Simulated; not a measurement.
An input for the program (GeSe):

File run.py:

```python
import json

import ase.io
import numpy as np

import dft as az

atoms = ase.io.read("GeSe.cif")
atoms.info.pop("occupancy", None)
atoms.set_initial_magnetic_moments([0.5, 0.0])

calculation = (
    az.Crystal.from_ase(atoms)
    .calculation()
    .kpoints(4, 4, 4)
    .functional("b3lyp")
    .pseudopotentials(kind="paw")
    .spin("collinear")
    .scf(extra_bands=6)
    .occupations(method="fixed")
    .density_of_states(energy_step=0.05, projected=True)
    .forces()
    .stress()
    .band_table(publish=True)
)
outcome = calculation.run(threads=2, events_out="events.jsonl")

report = outcome.report
for line in open("events.jsonl"):
    event = json.loads(line)
    if event["event"] == "scf_iter":
        d = event["data"]
        print(f"SCF {d['iter']:3d}  HF = {d['harris_foulkes_ev']:.6f} eV  dr2 = {d['dr2_ev']:.2e} eV")
    elif event["event"] in ("relax_step", "md_step"):
        d = event["data"]
        print(f"{event['event']} {d['step']:3d}  E = {d['lagrangian_ev']:.6f} eV")
np.set_printoptions(precision=5, suppress=True, linewidth=110)
print("converged:", report["converged"], "after", report["n_iterations"], "iterations")
print(f"free energy {report['free_energy_ev']:.6f} eV, Fermi level {report['fermi_energy_ev']:.4f} eV")
for key in ("band_edges_ev", "magnetization_mub", "site_moments_mub", "site_moments_nc_mub", "forces_ev_ang",
                "stress_gpa", "kpoints_frac", "eigenvalues_ev"):
    if report.get(key) is not None:
        print(key, np.array(report[key]), sep="\n")
```

File GeSe.cif:

```cif
data_GeSe
_cell_length_a 4.07496151
_cell_length_b 4.07496151
_cell_length_c 4.07496151
_cell_angle_alpha 60.00000000
_cell_angle_beta 60.00000000
_cell_angle_gamma 60.00000000
_space_group_name_H-M_alt 'P1'
_space_group_name_Hall 'P 1'
_space_group_IT_number 1
loop_
_space_group_symop_operation_xyz
'x,y,z'
loop_
_atom_site_label
_atom_site_type_symbol
_atom_site_symmetry_multiplicity
_atom_site_Wyckoff_symbol
_atom_site_fract_x
_atom_site_fract_y
_atom_site_fract_z
_atom_site_occupancy
Se1 Se 1 a 0.5000000000 0.5000000000 0.5000000000 1
Ge1 Ge 1 a 0.0000000000 0.0000000000 0.0000000000 1
```

Potentials or basis: built-in PAW.

Launch:

```bash
$ python run.py
```

Q: Does this run start?

A: The run stopped without a result. It printed:

Output:

```text
Traceback (most recent call last):
  File "run.py", line 26, in <module>
  [frames inside libraries left out]
dft.RefusalError: inconsistent input (scf.occupations.method, magnetization): a σ = 0 step fill (method: fixed, or a smearing width below the step floor) with no hard lock on the total moment puts the same N_el/2 bands in each spin channel, which gives a total moment of zero, but the starting moments sum to +0.5000 μB; make the starting moments (crystal.atoms[].spin / magnetization.per_species / magnetization.initial_magnetization) sum to zero, or set magnetization.spin_locking.lock_magnetization: hard with an even integer magnetization.initial_magnetization, or use a smearing method with a finite width, such as fermi_dirac
```

Time and hardware: the run behind this (2 atoms in its input) lasted 1 s of wall time on 2 threads of Arm Neoverse V2. The host was shared with other jobs. The program was a development build.
